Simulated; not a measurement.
ZnCdTe2:

```
CELL_PARAMETERS angstrom
2.26663 1.30864 7.39990
-2.26663 1.30864 7.39990
0.00000 -2.61728 7.39990
ATOMIC_POSITIONS crystal
Te 0.61993 0.61993 0.61993
Te 0.12967 0.12967 0.12967
Cd 0.00061 0.00061 0.00061
Zn 0.49979 0.49979 0.49979
```

The cell comes from a database or a generator and needn't be the stable form of this composition.

```yaml
Program: an electronic-structure code
Task: single point
Functional: PBE
Potentials_or_basis: built-in PAW
Cutoff: "420 eV (not typed: the program's choice for these potentials)"
k_mesh: 7 × 7 × 7
Occupations: fermi-dirac, width 0.05 eV
Spin: no spin polarisation
```

On this cell: pressure -0.1 GPa; largest force 0.075 eV/Å; band gap on the k mesh 0.65 eV, direct.

The same run follows on a disturbed copy (atoms moved at random, drawn with an rms of 0.05 Å):

```
Te Cd Zn
1.0
     2.26663    1.30864    7.39990
    -2.26663    1.30864    7.39990
     0.00000   -2.61728    7.39990
Te Cd Zn
2 1 1
Direct
  0.60786 0.63267 0.61982
  0.12518 0.12654 0.13751
  0.00478 0.00081 0.99886
  0.50424 0.49257 0.49754
```

**Question.** What changes?

**Answer.** The energy moves by +4.2 meV/atom; pressure -0.1 GPa; largest force 0.350 eV/Å; band gap on the k mesh 0.55 eV, direct.

Forces on the atoms (eV/Å):
```
Te   0.325  0.049 -0.121
Te   0.085  0.126 -0.021
Cd  -0.288 -0.063 -0.031
Zn  -0.122 -0.113  0.173
```

Stress tensor (GPa, compression positive):
```
 0.04  0.46 -0.32
 0.46 -0.26 -0.14
-0.32 -0.14 -0.12
```

Caveats: odd divisions of the mesh miss points on the zone boundary, where band edges often lie, so the gap on the mesh can be too wide; spin-orbit coupling is left out, which moves the levels of the heavy elements.

A k mesh can miss the band edges.

Of two timed runs behind this (PBE single point; inputs of 4 atoms), the shorter took 6.8 s of wall time and the longer 35 s, on 2 threads of Intel Xeon Platinum 8488C (Sapphire Rapids). Launch command: `dft run input.yaml --threads 2 --pin off --max-ram 5120MiB --backend cpu --events-out ev --progress --plain --runs-dir out`. The hosts were shared with other jobs. The program was a development build.
